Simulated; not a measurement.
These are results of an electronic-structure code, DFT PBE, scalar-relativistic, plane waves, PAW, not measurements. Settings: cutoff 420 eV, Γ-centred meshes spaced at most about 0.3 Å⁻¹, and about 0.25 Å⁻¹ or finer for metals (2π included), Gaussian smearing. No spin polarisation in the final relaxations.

All energies are static (0 K, no zero-point motion). Lower structures may exist.

**Question.** Order these relaxed structures of MoIr3 by energy, lowest first, with the energy over the lowest of them.
A.

```xyz
4
Lattice="4.2584 0.0000 0.0000 -2.1292 3.6879 0.0000 0.0000 0.0000 4.9786" Properties=species:S:1:pos:R:3 pbc="T T T"
Mo    2.1292    1.2293    2.4893
Ir    0.0000    2.4586    2.4893
Ir    0.0000    0.0000    1.1711
Ir    0.0000    0.0000    3.8075
```

B.

```xyz
4
Lattice="2.1965 1.2682 3.6516 -2.1965 1.2682 3.6516 0.0000 -2.5363 3.6516" Properties=species:S:1:pos:R:3 pbc="T T T"
Mo    0.0000    0.0000    0.0000
Ir    0.0000    0.0000    8.0839
Ir    0.0000    0.0000    2.8709
Ir    0.0000    0.0000    5.4774
```

C.

```xyz
8
Lattice="5.5367 0.0000 0.0000 -2.7684 4.7949 0.0000 0.0000 0.0000 4.4130" Properties=species:S:1:pos:R:3 pbc="T T T"
Mo    0.0000    3.1966    1.1033
Mo    2.7684    1.5983    3.3098
Ir    2.7684    3.1991    1.1033
Ir   -1.3863    3.9970    3.3098
Ir    1.3820    0.7979    1.1033
Ir    0.0000    1.5958    3.3098
Ir    4.1547    0.7979    1.1033
Ir    1.3863    3.9970    3.3098
```

**Answer.** C (0 meV/atom), B (648 meV/atom), A (938 meV/atom). Forms: C Ni3Sn (D0_19) type, P6_3/mmc; B Mo and Ir ordered on bcc sites, R-3m; A P-6m2. Counting all near atoms (those within 1.25 times the shortest distance at each site; a plus sign parts nearer from farther groups; a slash parts the counts of unlike sites): C has Mo 12, Ir 12; B has Mo 14, Ir 11/8+6; A has Mo 3+6, Ir 1+7/3+6.

Spin–orbit coupling, which can matter for Ir, is left out. The P6_3/mmc cell at 14.6 Å³/atom was relaxed from a cell as deposited in COD. Cells relaxed within their symmetry can be saddle points. Some structure types and database cells were kept out of the candidates from the start, so a known form may be missing.

Run times: 3 of the runs behind this (PBE cell relaxation; inputs of 4 to 8 atoms) needed 2.4 to 3.2 min of wall time each, on one thread of Intel Xeon Platinum 8259CL (Skylake/Cascade Lake). Launch command: `dft run input.yaml --threads 1 --pin off --max-ram 2560MiB --backend cpu --events-out ev --progress --plain --runs-dir out`. The hosts were shared, and the program was a development build.
